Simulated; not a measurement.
## Calculated In-113 nuclear quadrupole resonance for InH3O3

Cell: a computed structure from the Materials Project (it need not be an observed phase).

Space group R-3:H (No. 148); a = 11.2986, c = 6.8418 Å, γ = 120.00°.

```csv
site,Wyckoff,site symmetry,x,y,z
In1,9d,-1,0.8333,0.6667,0.1667
In4,3b,-3.,0.0000,0.0000,0.5000
H5,18f,1,0.3078,0.0665,0.5182
H7,18f,1,0.8050,0.9242,0.2379
O17,18f,1,0.3923,0.1130,0.4392
O19,18f,1,0.8431,0.0059,0.3239
```

One atom of each set is listed; the run and its k-mesh use a cell of 28 atoms with edges of 6.91, 6.91, 6.91 Å.

Level of theory: DFT, r2SCAN, plane waves and PAW, scalar-relativistic, 500 eV cutoff, Γ-centred 5×5×5 k-points, Fermi–Dirac smearing 0.02 eV.

In-113: I = 9/2, Q = 761.0 mb (year-2017 value). Static lattice, zero field.

Task: At which frequencies do the In-113 NQR lines lie?

Result: For I = 9/2 and η = 0 the lines are |C_Q|/24 times 1, 2, 3 and 4; η shifts the lowest up most. At large η the states mix, and weaker lines appear at sums of the main ones; lines under 5 % of the strongest are left out.

| site | atoms | V_zz (10²¹ V/m²) | C_Q (MHz) | η | line frequencies (MHz) |
| --- | --- | --- | --- | --- | --- |
| In1 | 3 | 4.51 | 83.0 | 0.34 | 6.01, 6.42, 10.1, 12.4, 13.7 |
| In4 | 1 | -0.081 | -1.50 | 0.00 | 0.0625, 0.125, 0.187, 0.250 |

Task: And for In-115 (I = 9/2, Q = 772.0 mb) on In1?

Result: C_Q scales with Q to 84.2 MHz, with lines at 6.10, 6.52, 10.3, 12.6, 13.9 MHz.

An axis of threefold or higher order runs through In4, so V_zz lies along it and η is zero.

Without spin–orbit coupling (the program notes it for In) the gradients can shift by some per cent, and by up to a factor of two, as the program warns.

Time and hardware: the run behind this (28 atoms in its input) took 2.1 min of wall time on one thread of Arm Neoverse V1. Command: `dft run input.yaml --threads 1 --pin off --max-ram 2560MiB --backend cpu --events-out ev --progress --plain --runs-dir out`. The host was shared, so the time is rough. The program was a development build.
